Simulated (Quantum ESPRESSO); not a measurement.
# Zr (Im-3m) in Quantum ESPRESSO: a series of runs, part 2 of 2

Quantum ESPRESSO 7.5. Earlier steps stand in the parts before.

**3. Phonons, PBE, target pressure 50 GPa, at which the enthalpy is minimised**

pw.in

```
&CONTROL
  calculation = 'scf'
  prefix = 'pwscf'
  outdir = './tmp'
  pseudo_dir = './pseudo'
  tprnfor = .true.
  tstress = .true.
  disk_io = 'low'
/
&SYSTEM
  ibrav = 0
  nat = 1
  ntyp = 1
  ecutwfc = 45
  ecutrho = 360
  nbnd = 12
  occupations = 'smearing'
  smearing = 'mv'
  degauss = 0.01469973
/
&ELECTRONS
  conv_thr = 2d-10
  electron_maxstep = 120
  mixing_beta = 0.5
/
ATOMIC_SPECIES
Zr    91.2240 zr_pbe_v1.uspp.F.UPF
CELL_PARAMETERS angstrom
  -1.8100000000    1.8100000000    1.8100000000
   1.8100000000   -1.8100000000    1.8100000000
   1.8100000000    1.8100000000   -1.8100000000
ATOMIC_POSITIONS angstrom
Zr     0.0000000000    0.0000000000    0.0000000000
K_POINTS automatic
10 10 10 0 0 0
```

relax.in

```
&CONTROL
  calculation = 'vc-relax'
  prefix = 'pwscf'
  outdir = './tmp'
  pseudo_dir = './pseudo'
  tprnfor = .true.
  tstress = .true.
  disk_io = 'low'
  nstep = 40
  forc_conv_thr = 0.0001
  etot_conv_thr = 1d-06
/
&SYSTEM
  ibrav = 0
  nat = 1
  ntyp = 1
  ecutwfc = 45
  ecutrho = 360
  nbnd = 12
  occupations = 'smearing'
  smearing = 'mv'
  degauss = 0.01469973
/
&ELECTRONS
  conv_thr = 2d-10
  electron_maxstep = 120
  mixing_beta = 0.5
/
&IONS
  ion_dynamics = 'bfgs'
/
&CELL
  cell_dynamics = 'bfgs'
  press = 500
  press_conv_thr = 0.2
/
ATOMIC_SPECIES
Zr    91.2240 zr_pbe_v1.uspp.F.UPF
CELL_PARAMETERS angstrom
  -1.8100000000    1.8100000000    1.8100000000
   1.8100000000   -1.8100000000    1.8100000000
   1.8100000000    1.8100000000   -1.8100000000
ATOMIC_POSITIONS angstrom
Zr     0.0000000000    0.0000000000    0.0000000000
K_POINTS automatic
10 10 10 0 0 0
```

scf2.in

```
&CONTROL
  calculation = 'scf'
  prefix = 'pwscf'
  outdir = './tmp'
  pseudo_dir = './pseudo'
  tprnfor = .true.
  tstress = .true.
  disk_io = 'low'
/
&SYSTEM
  ibrav = 0
  nat = 1
  ntyp = 1
  ecutwfc = 45
  ecutrho = 360
  nbnd = 12
  occupations = 'smearing'
  smearing = 'mv'
  degauss = 0.01469973
/
&ELECTRONS
  conv_thr = 1d-13
  electron_maxstep = 120
  mixing_beta = 0.5
  startingpot = 'file'
  startingwfc = 'file'
/
ATOMIC_SPECIES
Zr    91.2240 zr_pbe_v1.uspp.F.UPF
CELL_PARAMETERS angstrom
  -1.5978245665    1.5978245665    1.5978245665
   1.5978245665   -1.5978245665    1.5978245665
   1.5978245665    1.5978245665   -1.5978245665
ATOMIC_POSITIONS angstrom
Zr     0.0000000000    0.0000000000    0.0000000000
K_POINTS automatic
10 10 10 0 0 0
```

ph.in

```
phonons of Zr
&INPUTPH
  prefix = 'pwscf'
  outdir = './tmp'
  tr2_ph = 1d-18
  fildyn = 'dyn'
  niter_ph = 90
  alpha_mix(1) = 0.4
/
0.4330127019 0.4330127019 0.4330127019
```

Potentials or basis: GBRV 1.5 PBE.

Command:

```console
OMP_NUM_THREADS=1 pw.x -in pw.in > pw.out
OMP_NUM_THREADS=1 pw.x -in relax.in > relax.out
OMP_NUM_THREADS=1 pw.x -in scf2.in > scf2.out
OMP_NUM_THREADS=1 ph.x -in ph.in > ph.out
```

pw.out:

```text
This program is part of the open-source Quantum ESPRESSO suite
     for quantum simulation of materials; please cite
[... 9 lines left out ...]
     --------------------
     sticks:   dense  smooth     PW     G-vecs:    dense   smooth      PW
     Sum         941     471    173                18533     6531    1505

     Using Slab Decomposition

     bravais-lattice index     =            0
     lattice parameter (alat)  =       5.9243  a.u.
     unit-cell volume          =     160.0635 (a.u.)^3
     number of atoms/cell      =            1
     number of atomic types    =            1
     number of electrons       =        12.00
     number of Kohn-Sham states=           12
     kinetic-energy cutoff     =      45.0000  Ry
     charge density cutoff     =     360.0000  Ry
     scf convergence threshold =      2.0E-10
     mixing beta               =       0.5000
[... 175 lines left out ...]
     ethr =  1.72E-12,  avg # of iterations =  2.0

     negative rho (up, down):  6.045E-02 0.000E+00

     End of self-consistent calculation

          k = 0.0000 0.0000 0.0000 (   791 PWs)   bands (ev):

   -34.9550 -12.4997 -12.4997 -12.4997   8.2426  14.6906  14.6906  14.6906
    17.1098  17.1098  25.8848  25.8848
[... 228 lines left out ...]
   -34.7151 -13.1259 -13.1259 -13.1259  11.1222  11.1222  19.0901  19.0901
    19.0901  20.8316  20.8316  20.8316

     the Fermi energy is    13.5953 ev

!    total energy              =     -99.14643668 Ry
     estimated scf accuracy    <          1.8E-11 Ry
     smearing contrib. (-TS)   =       0.00018812 Ry
     internal energy E=F+TS    =     -99.14662479 Ry

     The total energy is F=E-TS. E is the sum of the following terms:
     one-electron contribution =     -18.59440346 Ry
     hartree contribution      =      13.81499240 Ry
     xc contribution           =     -17.76082849 Ry
     ewald contribution        =     -76.60638524 Ry

     convergence has been achieved in   8 iterations

     negative rho (up, down):  6.045E-02 0.000E+00

     Forces acting on atoms (cartesian axes, Ry/au):

     atom    1 type  1   force =     0.00000000    0.00000000    0.00000000

     Total force =     0.000000     Total SCF correction =     0.000000

     Computing stress (Cartesian axis) and pressure

     negative rho (up, down):  6.045E-02 0.000E+00
          total   stress  (Ry/bohr**3)                   (kbar)     P=      -36.29
  -0.00024667   0.00000000   0.00000000          -36.29        0.00        0.00
   0.00000000  -0.00024667   0.00000000            0.00      -36.29        0.00
   0.00000000   0.00000000  -0.00024667            0.00        0.00      -36.29

=------------------------------------------------------------------------------=
   JOB DONE.
=------------------------------------------------------------------------------=
```

scf2.out:

```text
This program is part of the open-source Quantum ESPRESSO suite
     for quantum simulation of materials; please cite
[... 9 lines left out ...]
     --------------------
     sticks:   dense  smooth     PW     G-vecs:    dense   smooth      PW
     Sum         739     375    151                12695     4537    1157
[... 392 lines left out ...]
   0.00340100   0.00000000   0.00000000          500.30        0.00        0.00
   0.00000000   0.00340100   0.00000000            0.00      500.30        0.00
   0.00000000   0.00000000   0.00340100            0.00        0.00      500.30

=------------------------------------------------------------------------------=
   JOB DONE.
=------------------------------------------------------------------------------=
```

It took 1.9 min on 1 thread of Arm Neoverse V1, shared host; peak memory 0.1 GiB.

Results:

| Item | Value |
| --- | --- |
| Free energy | -1348.1803 eV |
| Relaxed volume | 16.32 Å³/atom |
| Relaxed cell | a = 2.768 Å, b = 2.768 Å, c = 2.768 Å, α = 109.47°, β = 109.47°, γ = 109.47° |
| Space group after relaxing (to 0.05 Å) | Im-3m (No. 229) |
| Pressure after relaxing | 50.0 GPa |
| Band gap on the k mesh | none (metal or under the smearing width) |
| Highest phonon frequency at the q point run | 256 cm⁻¹ |

The path:
```tsv
step	energy change (eV)	largest force (eV/Å)	pressure (GPa)	volume (Å³)
1	0.0000	0.0000	-3.63	23.72
2	0.3999	0.0000	31.98	17.81
3	0.9393	0.0000	57.41	15.83
4	0.7629	0.0000	49.43	16.36
5	0.7750	0.0000	49.99	16.32
6	0.7751	0.0000	50.00	16.32
```

Final structure:
```cif
data_structure
_symmetry_space_group_name_H-M 'P 1'
_symmetry_Int_Tables_number 1
_cell_length_a 2.7675
_cell_length_b 2.7675
_cell_length_c 2.7675
_cell_angle_alpha 109.471
_cell_angle_beta 109.471
_cell_angle_gamma 109.471
_cell_volume 16.32
loop_
_atom_site_label
_atom_site_type_symbol
_atom_site_fract_x
_atom_site_fract_y
_atom_site_fract_z
_atom_site_occupancy
Zr1 Zr 0.00000 0.00000 0.00000 1
```

Levels at points of the mesh, in eV from the Fermi level:
```tsv
k point	band 3	band 4	band 5	band 6	band 7	band 8	band 9	band 10
(0.00, 0.00, 0.00)	-24.76	-24.76	-5.50	1.16	1.16	1.16	4.71	4.71
(0.00, 0.00, -0.50)	-25.58	-24.81	-3.98	-1.57	3.83	5.02	5.96	9.39
(-0.50, -0.50, -0.50)	-26.55	-26.55	-4.43	-4.43	8.21	8.21	8.21	10.69
```

Phonon frequencies in cm⁻¹ (negative: imaginary):
| q point | frequencies |
| --- | --- |
| (0.250, 0.250, 0.250) | 256 256 256 |

Phonon modes at q = (0.250, 0.250, 0.250) in reciprocal lattice units:
| mode | symmetry | cm⁻¹ |
| --- | --- | --- |
| 1 | T_2 | 256 |
| 2 | T_2 | 256 |
| 3 | T_2 | 256 |

Caveat: the mesh is thin for the phonons of a metal; the volume moved by over 15 % at a fixed basis, so the end points are rough; the cell is more than 3 GPa from zero pressure, which shifts response properties; the q point doesn't lie on the k mesh, which can shift a metal's frequencies strongly unless the mesh is converged.

**4. Phonons, PBE, target pressure 80 GPa, at which the enthalpy is minimised**

pw.in is that of step 3.

relax.in, as its differences from that of step 3:

```diff
@@ -33,3 +33,3 @@
   cell_dynamics = 'bfgs'
-  press = 500
+  press = 800
   press_conv_thr = 0.2
```

scf2.in, as its differences from that of step 3:

```diff
@@ -30,5 +30,5 @@
 CELL_PARAMETERS angstrom
-  -1.5978245665    1.5978245665    1.5978245665
-   1.5978245665   -1.5978245665    1.5978245665
-   1.5978245665    1.5978245665   -1.5978245665
+  -1.5410995058    1.5410995058    1.5410995058
+   1.5410995058   -1.5410995058    1.5410995058
+   1.5410995058    1.5410995058   -1.5410995058
 ATOMIC_POSITIONS angstrom
```

ph.in is that of step 3.

Potentials or basis: GBRV 1.5 PBE.

Command:

```console
OMP_NUM_THREADS=1 pw.x -in pw.in > pw.out
OMP_NUM_THREADS=1 pw.x -in relax.in > relax.out
OMP_NUM_THREADS=1 pw.x -in scf2.in > scf2.out
OMP_NUM_THREADS=1 ph.x -in ph.in > ph.out
```

pw.out:

```text
This program is part of the open-source Quantum ESPRESSO suite
     for quantum simulation of materials; please cite
[... 9 lines left out ...]
     --------------------
     sticks:   dense  smooth     PW     G-vecs:    dense   smooth      PW
     Sum         941     471    173                18533     6531    1505

     Using Slab Decomposition

     bravais-lattice index     =            0
     lattice parameter (alat)  =       5.9243  a.u.
     unit-cell volume          =     160.0635 (a.u.)^3
     number of atoms/cell      =            1
     number of atomic types    =            1
     number of electrons       =        12.00
     number of Kohn-Sham states=           12
     kinetic-energy cutoff     =      45.0000  Ry
     charge density cutoff     =     360.0000  Ry
     scf convergence threshold =      2.0E-10
     mixing beta               =       0.5000
     number of iterations used =            8  plain     mixing
     Exchange-correlation= SLA  PW   PBE  PBE
                           (   1   4   3   4   0   0   0)

     celldm(1)=   5.924314  celldm(2)=   0.000000  celldm(3)=   0.000000
     celldm(4)=   0.000000  celldm(5)=   0.000000  celldm(6)=   0.000000

     crystal axes: (cart. coord. in units of alat)
               a(1) = (  -0.577350   0.577350   0.577350 )
               a(2) = (   0.577350  -0.577350   0.577350 )
               a(3) = (   0.577350   0.577350  -0.577350 )

     reciprocal axes: (cart. coord. in units 2 pi/alat)
               b(1) = ( -0.000000  0.866025  0.866025 )
               b(2) = (  0.866025 -0.000000  0.866025 )
               b(3) = (  0.866025  0.866025  0.000000 )

     PseudoPot. # 1 for Zr read from file:
     zr_pbe_v1.uspp.F.UPF
     Pseudo is Ultrasoft + core correction, Zval = 12.0
     Generated by new atomic code, or converted to UPF format
     Using radial grid of  887 points,  6 beta functions with:
                l(1) =   0
                l(2) =   0
                l(3) =   1
                l(4) =   1
                l(5) =   2
                l(6) =   2
     Q(r) pseudized with  6 coefficients,  rinner =    1.200   1.200   1.200
                                                       1.200   1.200

     atomic species   valence    mass     pseudopotential
     Zr               12.00    91.22400     Zr( 1.00)

     48 Sym. Ops., with inversion, found

   Cartesian axes

     site n.     atom                  positions (alat units)
         1        Zr     tau(   1) = (   0.0000000   0.0000000   0.0000000  )

     number of k points=    47  Marzari-Vanderbilt smearing, width (Ry)=  0.0147
                       cart. coord. in units 2pi/alat
        k(    1) = (   0.0000000   0.0000000   0.0000000), wk =   0.0020000
        k(    2) = (   0.0866025   0.0866025   0.0000000), wk =   0.0240000
        k(    3) = (   0.1732051   0.1732051   0.0000000), wk =   0.0240000
        k(    4) = (   0.2598076   0.2598076   0.0000000), wk =   0.0240000
        k(    5) = (   0.3464102   0.3464102   0.0000000), wk =   0.0240000
        k(    6) = (  -0.4330127  -0.4330127   0.0000000), wk =   0.0120000
[... 39 lines left out ...]
        k(   46) = (  -0.8660254  -0.0866025  -0.0866025), wk =   0.0240000
        k(   47) = (  -0.8660254  -0.8660254  -0.8660254), wk =   0.0020000

     Dense  grid:    18533 G-vectors     FFT dimensions: (  36,  36,  36)

     Smooth grid:     6531 G-vectors     FFT dimensions: (  25,  25,  25)

     Initial potential from superposition of free atoms

     starting charge      11.9979, renormalised to      12.0000

     negative rho (up, down):  5.985E-02 0.000E+00
     Starting wfcs are   13 randomized atomic wfcs

     Self-consistent Calculation

     iteration #  1     ecut=    45.00 Ry     beta= 0.50
     Davidson diagonalization with overlap
     ethr =  1.00E-02,  avg # of iterations =  3.7

     Threshold (ethr) on eigenvalues was too large:
     Diagonalizing with lowered threshold

     Davidson diagonalization with overlap
     ethr =  1.02E-04,  avg # of iterations =  2.6

     negative rho (up, down):  5.996E-02 0.000E+00

     total energy              =     -99.14462494 Ry
     estimated scf accuracy    <       0.01310908 Ry

     iteration #  2     ecut=    45.00 Ry     beta= 0.50
     Davidson diagonalization with overlap
     ethr =  1.09E-04,  avg # of iterations =  1.9
[... 51 lines left out ...]
     iteration #  8     ecut=    45.00 Ry     beta= 0.50
     Davidson diagonalization with overlap
     ethr =  1.72E-12,  avg # of iterations =  2.0

     negative rho (up, down):  6.045E-02 0.000E+00

     End of self-consistent calculation

          k = 0.0000 0.0000 0.0000 (   791 PWs)   bands (ev):

   -34.9550 -12.4997 -12.4997 -12.4997   8.2426  14.6906  14.6906  14.6906
    17.1098  17.1098  25.8848  25.8848

          k = 0.0866 0.0866 0.0000 (   817 PWs)   bands (ev):

   -34.9419 -12.5920 -12.5281 -12.5003   8.5711  14.4771  14.6053  15.0101
    16.8164  17.1107  26.1478  26.4765
[... 8 lines left out ...]
   -34.8639 -13.1074 -12.6909 -12.5040  10.4138  13.4540  13.9362  16.8253
    17.3391  17.3397  25.2810  26.2163

          k = 0.3464 0.3464 0.0000 (   810 PWs)   bands (ev):

   -34.8285 -13.3257 -12.7619 -12.5058  10.8293  13.0804  14.4978  17.0821
    17.6027  18.9069  24.0265  24.3893

          k =-0.4330-0.4330 0.0000 (   814 PWs)   bands (ev):

   -34.8150 -13.4073 -12.7887 -12.5065  10.8530  12.9473  15.0884  17.0908
    17.7451  19.7398  23.5061  23.5847

          k = 0.1732 0.0866 0.0866 (   827 PWs)   bands (ev):

   -34.9179 -12.7538 -12.5603 -12.5223   9.1778  14.1949  14.2571  15.6820
    16.4686  17.2428  26.6242  27.1854

          k = 0.2598 0.1732 0.0866 (   821 PWs)   bands (ev):
[... 71 lines left out ...]
   -34.8952 -12.8288 -12.6318 -12.5726   9.7298  14.2482  14.2965  15.6580
    15.8232  17.6933  26.8849  27.5919

          k = 0.5196 0.3464 0.3464 (   814 PWs)   bands (ev):

   -34.8041 -13.0776 -13.0776 -12.6953  12.3920  13.2569  13.2569  17.7006
    17.7006  21.3253  23.1231  23.1231

          k =-0.0000-0.1732 0.3464 (   822 PWs)   bands (ev):

   -34.8531 -13.0945 -12.7225 -12.5714  10.6902  13.7599  13.7616  16.0306
    17.2299  17.8393  25.2811  26.9069

          k = 0.0866-0.0866 0.3464 (   820 PWs)   bands (ev):

   -34.8583 -13.0062 -12.7200 -12.6181  10.6347  13.6900  14.1904  15.4968
    16.7810  17.9396  25.7913  27.7546

          k = 0.0000-0.2598 0.4330 (   818 PWs)   bands (ev):
[... 36 lines left out ...]
   -34.8056 -13.0957 -12.9404 -12.8168  12.7747  12.8541  13.3890  17.7771
    17.8509  21.1185  22.8088  24.1443

          k = 0.0000 0.0000 0.3464 (   819 PWs)   bands (ev):

   -34.8638 -12.8755 -12.7098 -12.7098  10.4810  14.2548  14.7317  14.7317
    15.8811  18.0171  26.3895  28.4105

          k =-0.0000-0.0866 0.4330 (   817 PWs)   bands (ev):

   -34.8248 -13.0646 -12.8045 -12.7400  11.3321  13.2868  14.6030  15.3019
    17.0156  18.0760  25.5168  28.2344

          k = 0.0000-0.1732 0.5196 (   817 PWs)   bands (ev):

   -34.7929 -13.2434 -12.8796 -12.7326  11.7230  12.9611  14.3430  15.6436
    18.6021  18.7215  24.3694  26.7990

          k = 0.0866-0.0866 0.5196 (   811 PWs)   bands (ev):
[... 11 lines left out ...]
   -34.7701 -13.2396 -13.0075 -12.7757  12.0112  12.5086  14.2952  16.2597
    18.3871  20.5804  23.1676  24.9018

          k =-0.6928-0.1732-0.1732 (   805 PWs)   bands (ev):

   -34.7613 -13.1545 -13.1545 -12.7773  12.2502  12.2502  13.9851  17.6046
    17.6046  22.2602  22.8255  22.8255

          k =-0.0000-0.0000 0.5196 (   811 PWs)   bands (ev):

   -34.7895 -13.0653 -12.9037 -12.9037  11.8227  12.5817  15.5457  15.5457
    17.1743  18.0736  26.3637  27.1748

          k = 0.0000-0.0866 0.6062 (   819 PWs)   bands (ev):

   -34.7609 -13.1700 -12.9825 -12.9268  11.8883  12.0736  15.7643  15.9781
    18.3864  18.9747  24.5300  25.2441

          k =-0.8660-0.1732-0.1732 (   806 PWs)   bands (ev):
[... 16 lines left out ...]
   -34.7248 -13.1535 -13.0948 -13.0695  11.3158  11.3595  17.6145  17.6832
    19.1479  20.7816  21.7317  22.2925

          k =-0.8660-0.8660-0.8660 (   856 PWs)   bands (ev):

   -34.7151 -13.1259 -13.1259 -13.1259  11.1222  11.1222  19.0901  19.0901
    19.0901  20.8316  20.8316  20.8316

     the Fermi energy is    13.5953 ev

!    total energy              =     -99.14643668 Ry
     estimated scf accuracy    <          1.8E-11 Ry
     smearing contrib. (-TS)   =       0.00018812 Ry
     internal energy E=F+TS    =     -99.14662479 Ry

     The total energy is F=E-TS. E is the sum of the following terms:
     one-electron contribution =     -18.59440346 Ry
     hartree contribution      =      13.81499240 Ry
     xc contribution           =     -17.76082849 Ry
     ewald contribution        =     -76.60638524 Ry

     convergence has been achieved in   8 iterations

     negative rho (up, down):  6.045E-02 0.000E+00

     Forces acting on atoms (cartesian axes, Ry/au):

     atom    1 type  1   force =     0.00000000    0.00000000    0.00000000

     Total force =     0.000000     Total SCF correction =     0.000000

     Computing stress (Cartesian axis) and pressure

     negative rho (up, down):  6.045E-02 0.000E+00
          total   stress  (Ry/bohr**3)                   (kbar)     P=      -36.29
  -0.00024667   0.00000000   0.00000000          -36.29        0.00        0.00
   0.00000000  -0.00024667   0.00000000            0.00      -36.29        0.00
   0.00000000   0.00000000  -0.00024667            0.00        0.00      -36.29

=------------------------------------------------------------------------------=
   JOB DONE.
=------------------------------------------------------------------------------=
```

It took 99 s on 1 thread of Arm Neoverse V1, shared host; peak memory 0.1 GiB.

What came out:

| Property | Result |
| --- | --- |
| Free energy | -1347.5114 eV |
| Relaxed volume | 14.64 Å³/atom |
| Relaxed cell | a = 2.669 Å, b = 2.669 Å, c = 2.669 Å, α = 109.47°, β = 109.47°, γ = 109.47° |
| Space group after relaxing (to 0.05 Å) | Im-3m (No. 229) |
| Pressure after relaxing | 80.0 GPa |
| Band gap on the k mesh | none (metal or under the smearing width) |
| Highest phonon frequency at the q point run | 348 cm⁻¹ |

The path:
```csv
step,energy change (eV),largest force (eV/Å),pressure (GPa),volume (Å³)
1,0.0000,0.0000,-3.63,23.72
2,1.2839,0.0000,72.92,14.98
3,1.5225,0.0000,83.42,14.49
4,1.4430,0.0000,79.98,14.64
5,1.4436,0.0000,80.01,14.64
```

Final structure:
```xyz
1
Lattice="-1.5411 1.5411 1.5411 1.5411 -1.5411 1.5411 1.5411 1.5411 -1.5411" Properties=species:S:1:pos:R:3 pbc="T T T"
Zr    0.0000    0.0000    0.0000
```

Levels at points of the mesh, in eV from the Fermi level:
```tsv
k point	band 4	band 5	band 6	band 7	band 8	band 9
(0.00, 0.00, 0.00)	-24.51	-5.41	0.95	0.95	0.95	4.88
(0.00, 0.00, -0.50)	-24.59	-4.57	-2.13	4.76	5.36	6.39
(-0.50, -0.50, -0.50)	-26.86	-5.35	-5.35	8.98	8.98	8.98
```

Phonon frequencies in cm⁻¹ (negative: imaginary):
```csv
q point,frequencies
"(0.250, 0.250, 0.250)",348 348 348
```

Phonon modes at q = (0.250, 0.250, 0.250) in reciprocal lattice units:
```csv
mode,symmetry,cm⁻¹
1,T_2,348
2,T_2,348
3,T_2,348
```

Caveat: the mesh is thin for the phonons of a metal; the volume moved by over 15 % at a fixed basis, so the end points are rough; the cell is more than 3 GPa from zero pressure, which shifts response properties; the q point doesn't lie on the k mesh, which can shift a metal's frequencies strongly unless the mesh is converged.

**5. Overview**

| cell | gap on the mesh (eV) | pressure (GPa) |
| --- | --- | --- |
| relaxed to 25 GPa | none | 25.0 |
| relaxed to 50 GPa | none | 50.0 |
| relaxed to 80 GPa | none | 80.0 |

Alike in all rows: task phonons; level PBE; potentials or basis GBRV 1.5 PBE; no spin polarisation; k mesh 10 × 10 × 10; cutoff (eV) 612; smearing cold 0.2 eV.

Caveats: the mesh is thin for the phonons of a metal; the volume moved by over 15 % at a fixed basis, so the end points are rough; the cell is more than 3 GPa from zero pressure, which shifts response properties; the q point doesn't lie on the k mesh, which can shift a metal's frequencies strongly unless the mesh is converged.

Total energies depend on the potentials used, so only differences within one code and one set of settings carry meaning.
